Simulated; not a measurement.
A run of the program is set up as follows.

The input input.yaml:

```yaml
crystal:
  lattice:
    - [3.435, 0.0, 0.0]
    - [0.0, 3.435, 0.0]
    - [0.0, 0.0, 3.435]
  atoms:
    - { symbol: Gd, position: [0.0, 0.0, 0.0] }
    - { symbol: Rh, position: [0.5, 0.5, 0.5] }
hamiltonian:
  xc: pbe
  pseudopotentials: { kind: paw }
magnetization:
  spin_polarized: true
  initial_magnetization: 0.0
  spin_locking: { lock_magnetization: hard }
kpoints:
  mp_grid: { grid: [7, 7, 7] }
scf:
  occupations: { method: fermi_dirac, width: 0.05 }
  lower_state_search: "off"
output:
  forces: true
  stress: true
  eigenvalues: true
```

Potentials or basis: built-in PAW.

Run with:

```sh
$ dft run input.yaml --threads 2 --pin off --max-ram 5632MiB --backend cpu --events-out ev --progress --plain --runs-dir out
```

(1) What does it give for the pressure?

Answers

(1) -2.5 GPa.

Caveat: spin-orbit coupling is left out, which moves the levels of the heavy elements; the total moment is fixed, so each spin has its own Fermi level; without U or exact exchange the f levels are misplaced, which can close gaps and shift moments and volumes; the thresholds are loose for stress.

The PBE single point behind this (2 atoms in its input) took 2.4 s of wall time on 2 threads of Arm Neoverse V1, with a peak memory of 0.31 GiB. The host was shared, so the time is rough. The program was a development build.
